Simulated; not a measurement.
The system is In2Se3.

```
In Se
1.0
     3.97541    0.00000    0.00000
     1.98610    3.44403    0.00000
     0.01644    0.02833    9.86408
In Se
2 3
Direct
  0.66685 0.66583 0.18963
  0.33315 0.33417 0.81037
  0.66656 0.66882 0.67635
  0.33344 0.33118 0.32365
  0.00000 0.00000 0.00000
```

The cell comes from a database or a generator and needn't be the stable form of this composition.

- Program: an electronic-structure code
- Task: relaxation of cell and atoms
- Functional: PBEsol
- Potentials or basis: built-in PAW
- Cutoff: 420 eV (not typed: the program's choice for these potentials)
- k mesh: 8 × 8 × 3
- Occupations: fermi-dirac, width 0.05 eV
- Spin: no spin polarisation

At the start: volume 27.01 Å³/atom.

Problem. How do energy, volume and symmetry change on relaxing?

Solution. It ends after 8 steps and the volume is 25.62 Å³/atom (-5.1 %); space group P-3m1 (No. 164, to 0.05 Å).

Step by step:
```
step  energy change (eV)  largest force (eV/Å)  volume (Å³)
   1              0.0000                0.1271       135.05
   2             -0.0074                0.1501       129.62
   3             -0.0149                0.0060       130.71
   4             -0.0167                0.0143       130.00
   5             -0.0180                0.0489       128.76
   6             -0.0186                0.0114       128.04
   7             -0.0186                0.0003       128.11
   8             -0.0173                0.0002       128.11
```

Final structure:
```xyz
5
Lattice="3.9486 0.0009 -0.0027 1.9735 3.4201 -0.0054 0.0097 0.0166 9.4877" Properties=species:S:1:pos:R:3 pbc="T T T"
In    3.9492    2.2827    1.8398
In    1.9825    1.1548    7.6398
Se    3.9557    2.2936    6.2967
Se    1.9760    1.1439    3.1829
Se    0.0000    0.0000    0.0000
```

Caveat: the plane-wave basis is chosen anew once the cell has moved, so the energies of steps on either side of that aren't comparable; the PAW data sets come from PBE, with cores solved anew for the run's functional, which leaves a small shift of forces and pressure.

Cost: a run of the PBEsol cell relaxation behind this (5 atoms in its input) took 4.9 min (wall time) on one thread of Intel Xeon at 2.3 GHz, with a peak memory of 0.74 GiB. Command: `dft run input.yaml --threads 1 --pin off --max-ram 3584MiB --backend cpu --events-out ev --progress --plain --runs-dir out`. The host was shared with other jobs. The program was a development build.
